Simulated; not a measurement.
## TePd (P6_3/mmc)

Computed with DFT PBEsol, scalar-relativistic, plane waves, PAW.

Cutoff 420 eV; k points 12×12×8 on the computed 4-atom cell (Γ-centred); Gaussian smearing, width 0.10 eV; no spin polarisation.

The structure is relaxed at this level of theory with its symmetry kept. Whether it is the stable form of this composition wasn't checked.

Space group P6_3/mmc (No. 194). a = 4.157 Å, b = 4.157 Å, c = 5.618 Å, α = 90.00°, β = 90.00°, γ = 120.00°
| atom | site | symmetry | x | y | z |
| --- | --- | --- | --- | --- | --- |
| Te | 2c | -6m2 | 0.3333 | 0.6667 | 0.2500 |
| Pd | 2a | -3m. | 0.0000 | 0.0000 | 0.0000 |

(1) Formation energy from the elements' standard states (uncorrected)?

(2) Density of states at the Fermi level?

(3) Löwdin character within 0.5 eV of the Fermi level?

(4) Bulk modulus?

(5) Its pressure derivative?

(6) Bader charges (e)?

Spin-orbit coupling is left out, which matters for the bands of heavy elements.

## Answers

(1) -0.378 eV/atom.

(2) 1.85 states/eV per cell.

(3) Te 5p 58 %, Pd 4d 33 %, unprojected 6 %.

(4) 116 GPa.

(5) 5.1.

(6) Te (2 in the cell) 0.22, Pd (2 in the cell) -0.22.

Cost: 6 runs of about 5.9 core-minutes in all, on Arm Neoverse V1 (shared hosts).